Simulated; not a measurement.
Write the native input for the program that does the following.

```yaml
Task: single point
Functional: PBE
Potentials_or_basis: built-in PAW
Cutoff: "420 eV (not typed: the program's choice for these potentials)"
k_mesh: 4 × 7 × 5
Occupations: fermi-dirac, width 0.05 eV
Spin: no spin polarisation
```

The system is ThSi.

```
Th Si
1.0
     7.88000    0.00000    0.00000
     0.00000    4.15000    0.00000
     0.00000    0.00000    5.89000
Th Si
4 4
Direct
  0.67463 0.25168 0.36804
  0.32251 0.74756 0.63354
  0.82195 0.75520 0.87094
  0.17879 0.25481 0.12770
  0.53217 0.24805 0.88675
  0.47128 0.74282 0.10845
  0.96825 0.76079 0.38521
  0.02621 0.25234 0.60427
```

The cell isn't the ideal one: atoms moved at random, drawn with an rms of 0.05 Å.

One way to write it, as run:

input.yaml

```yaml
crystal:
  lattice:
    - [7.88, 0.0, 0.0]
    - [0.0, 4.15, 0.0]
    - [0.0, 0.0, 5.89]
  atoms:
    - { symbol: Th, position: [0.674633, 0.25168, 0.368038] }
    - { symbol: Th, position: [0.322513, 0.747563, 0.633537] }
    - { symbol: Th, position: [0.821952, 0.755204, 0.870938] }
    - { symbol: Th, position: [0.178794, 0.254807, 0.127701] }
    - { symbol: Si, position: [0.532168, 0.248049, 0.886753] }
    - { symbol: Si, position: [0.471276, 0.742824, 0.108455] }
    - { symbol: Si, position: [0.968254, 0.760787, 0.385213] }
    - { symbol: Si, position: [0.026208, 0.252339, 0.604265] }
hamiltonian:
  xc: pbe
  pseudopotentials: { kind: paw }
kpoints:
  mp_grid: { grid: [4, 7, 5] }
scf:
  occupations: { method: fermi_dirac, width: 0.05 }
output:
  forces: true
  stress: true
  eigenvalues: true
  write_density: true
  write_potential: true
  elf: true
  volumetric_format: npy
```

Potentials or basis: built-in PAW.

Command:

```bash
$ dft run input.yaml --threads 4 --pin off --max-ram 10240MiB --backend cpu --events-out ev --progress --plain --runs-dir out
```

Results of the run:

```json
{
  "Pressure": "1.2 GPa",
  "Largest force": "0.826 eV/Å",
  "Band gap on the k mesh": "none (metal or under the smearing width)"
}
```

Caveat: spin-orbit coupling is left out, which moves the levels of the heavy elements.

Run time: 18 s on 4 threads of Arm Neoverse V2, on a shared host, peak memory 0.74 GiB.
